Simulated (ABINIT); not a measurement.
BaF2 (Frankdicksonite):

```xyz
3
Lattice="0.0000 3.1000 3.1000 3.1000 0.0000 3.1000 3.1000 3.1000 0.0000" Properties=species:S:1:pos:R:3 pbc="T T T"
Ba    0.0000    0.0000    0.0000
F     4.6501    4.6501    4.6501
F     1.5500    1.5500    1.5500
```

Base run:

```yaml
Program: ABINIT 10.8.3 (patched build)
Functional: PBEsol
Potentials_or_basis: JTH PAW PBE v2.0
Cutoff: 626 eV
k_mesh: 10 × 10 × 10
Occupations: fermi-dirac, width 0.05 eV
Spin: no spin polarisation
```

Its results: band gap on the k mesh 6.64 eV, indirect (least direct gap 6.72 eV); pressure -0.9 GPa.

After a change of settings the same cell gave: band gap on the k mesh 6.68 eV, indirect (least direct gap 6.77 eV); pressure -1.3 GPa. Which change was it?
A. functional from PBEsol to rPW86PBE; k mesh from 10 × 10 × 10 to 8 × 8 × 8
B. potentials or basis from JTH PAW PBE v2.0 to PseudoDojo NC SR PBEsol v0.4.1 standard; cutoff from 626 eV to 1143 eV; k mesh from 10 × 10 × 10 to 8 × 8 × 8
C. functional from PBEsol to AM05; k mesh from 10 × 10 × 10 to 8 × 8 × 8
D. functional from PBEsol to BP86; k mesh from 10 × 10 × 10 to 8 × 8 × 8

B.

Caveats: spin-orbit coupling is left out, which moves the levels of the heavy elements; this set's barium file shifts pressures by 1.5 GPa and gaps by 0.1 eV against other sets (some runs); the PAW data sets were made with another functional, which shifts forces and pressure a little (some runs); this release of the barium file is off (some runs).

Runs at the PBE level aren't shown here.

Time and hardware: 6 timed runs behind this (inputs of 3 atoms) took 54 s to 3.9 min of wall time each (median 98 s), on one thread of Arm Neoverse V2. Among them: PBEsol single point, 54 s; rPW86PBE band structure, 81 s; AM05 band structure, 90 s; BP86 band structure, 2 min; PBEsol band structure, 3.9 min. Launch command: `abinit run.abi > log 2>&1`. The times give a sense of scale, and aren't a controlled comparison. The hosts were shared with other jobs, which can slow a run.
